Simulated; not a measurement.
Input and command of a calculation (plane waves; scalar-relativistic PAW potentials unless the input names others):

```yaml
crystal:
  lattice:
    - [5.5134901101, 0.0, 0.0620267637]
    - [0.0, 5.5134901101, 0.0]
    - [0.0364781234, 0.0, 3.2424998536]
  atoms:
    - { symbol: Zn, position: [0.1820766771, 0.1820766771, 0.5] }
    - { symbol: Zn, position: [0.8179233229, 0.8179233229, 0.5] }
    - { symbol: Zn, position: [0.6820766771, 0.3179233229, 0.0] }
    - { symbol: Zn, position: [0.3179233229, 0.6820766771, 0.0] }
    - { symbol: O, position: [0.8179728436, 0.1820271564, 0.5] }
    - { symbol: O, position: [0.1820271564, 0.8179728436, 0.5] }
    - { symbol: O, position: [0.6820271564, 0.6820271564, 0.0] }
    - { symbol: O, position: [0.3179728436, 0.3179728436, 0.0] }
basis:
  ecutwfc: "25.7 Ry"
kpoints:
  mp_grid: { grid: [6, 6, 8] }
hamiltonian:
  xc: pbesol
scf:
  occupations: { method: gaussian, width: 0.05 }
output:
  forces: true
  eigenvalues: true
  stress: true
```

```bash
dft run input.yaml --threads 2 --pin off --max-ram 5120MiB --backend cpu --events-out ev --progress --plain --runs-dir out
```

Abridged log:
```
Warning: basis.ecutwfc = 349.66631326 eV is below the records' recommended 420 eV, and the density's cutoff is lower with it unless basis.ecutrho_ratio is high enough to keep the records' density cutoff: compare with a run at a higher cutoff
Pseudopotentials: kind: paw
Pseudopotential: Zn, paw, valence charge 12, recommended cutoff 420 eV (normal)
Pseudopotential: O, paw, valence charge 6, recommended cutoff 420 eV (normal)
Functional definition: PBEsol
Crystal: 8 atoms, lattice volume = 98.555 Å³
Basis set: ecut = 349.66631326 eV, 1451 PW (Γ), exchange–correlation on 72×72×40 points (8 copies of the dense FFT grid, shifted against one another)
Bands: 44, of which v1, the nominal top of the filled ones, is band 36 counted from 1 (35 counted from 0)
Symmetry: 4 space group operations
Space group: P21/c (ITA 14), of the structure as read, at distance tolerance 4.6e-5 Å
k-points: 104 of 288
Initial density: superposition of atomic densities (neutral atoms: chi_scale 0, normalization atom), corrected by the library's trained network
Initial wavefunctions: pseudopotential atomic-orbital guess
Functional: x = pbesol(κ = 0.804, μ = 0.12345679), c = pbesol(β = 0.046)
SCF iter   1: F=—  HF=-15367.899792 eV  |F-HF|=—  |Δ(HF+E_count)|=         —  Δρ=1.83e-2  dr2=2.32e-1  ethr=1.77e-3  ⟨swp⟩=6.1  Hψ=17070  notcnv=0  defer=4
SCF iter   2: F=—  HF=-15367.838752 eV  |F-HF|=—  |Δ(HF+E_count)|=   6.10e-2  Δρ=2.49e-3  dr2=1.96e-3  ethr=3.22e-4  ⟨swp⟩=2.2  Hψ=9547  notcnv=0  defer=290
SCF iter   3: F=—  HF=-15367.839910 eV  |F-HF|=—  |Δ(HF+E_count)|=   1.16e-3  Δρ=1.29e-3  dr2=5.76e-4  ethr=2.72e-6  ⟨swp⟩=2.1  Hψ=8046  notcnv=0  defer=186
automatic band count: iteration 3 solves 43 bands in place of 44: the levels show a gap, and the empty bands left out lie too high to hold charge; the band table lists the bands solved (type scf.n_extra_bands for more)
SCF iter   4: F=—  HF=-15367.840574 eV  |F-HF|=—  |Δ(HF+E_count)|=   6.64e-4  Δρ=4.78e-4  dr2=1.56e-4  ethr=8.00e-7  ⟨swp⟩=2.0  Hψ=7068  notcnv=0  defer=186
SCF iter   5: F=—  HF=-15367.840518 eV  |F-HF|=—  |Δ(HF+E_count)|=   5.62e-5  Δρ=1.42e-4  dr2=1.83e-5  ethr=2.16e-7  ⟨swp⟩=2.0  Hψ=7614  notcnv=0  defer=186
SCF iter   6: F=—  HF=-15367.840402 eV  |F-HF|=—  |Δ(HF+E_count)|=   1.16e-4  Δρ=2.40e-5  dr2=4.40e-7  ethr=2.55e-8  ⟨swp⟩=2.0  Hψ=7670  notcnv=0  defer=186
SCF iter   7: F=-15367.840402 eV  HF=-15367.840402 eV  |F-HF|=3.13e-8  |Δ(HF+E_count)|=   5.13e-7  Δρ=7.50e-6  dr2=7.30e-8  ethr=1.39e-10  ⟨swp⟩=7.2  Hψ=19067  notcnv=0
SCF 1 converged in 7 iterations: F = -15367.840402 eV  dr2 = 7.30e-8
SCF converged after 7 iterations
Free energy (F): -15367.840402 eV
Harris-Foulkes:  -15367.840402 eV  (|F-HF|=3.13e-8)
Internal energy: -15367.840402 eV  (E = F + TS)
E sigma→0 (E₀):  -15367.840402 eV
Fermi energy:    7.078528 eV
--- Forces (eV/Å), atoms counted from 1 ---
  atom   1  Zn    -0.01611880    -0.01927570     0.16354125
  atom   2  Zn     0.01611880     0.01927570    -0.16354125
  atom   3  Zn    -0.01611880     0.01927570     0.16354125
  atom   4  Zn     0.01611880    -0.01927570    -0.16354125
  atom   5  O      0.00946970    -0.01308378    -0.18352806
  atom   6  O     -0.00946970     0.01308378     0.18352806
  atom   7  O     -0.00946970    -0.01308378     0.18352806
  atom   8  O      0.00946970     0.01308378    -0.18352806
--- Stress (GPa, compression-positive) ---
       -0.324258       0.000000      -1.596958
        0.000000      -0.339710       0.000000
       -1.596958       0.000000      -0.362573
  P = ⅓ Tr σ = -0.3422 GPa (-3.422 kbar)
```

Apart from outputs and empty bands, the input differs from a reference run on usual settings in basis.ecutwfc: 420 → "25.7 Ry". The reference, at the same geometry (not necessarily relaxed), gave pressure 0.02 GPa, largest force 0.183 eV/Å, gap on the mesh 0.70 eV. This run converged in 7 SCF iterations (reference: 7) with an energy at zero smearing 52.23 meV/atom above the reference's, pressure -0.34 GPa, largest force 0.184 eV/Å, gap on the mesh 0.69 eV. Its cutoff is looser than usual, and the result moved.

It took 11 s on 2 threads of Intel(R) Xeon(R) Processor @ 2.70GHz, with other jobs on the host, peak memory 0.54 GiB.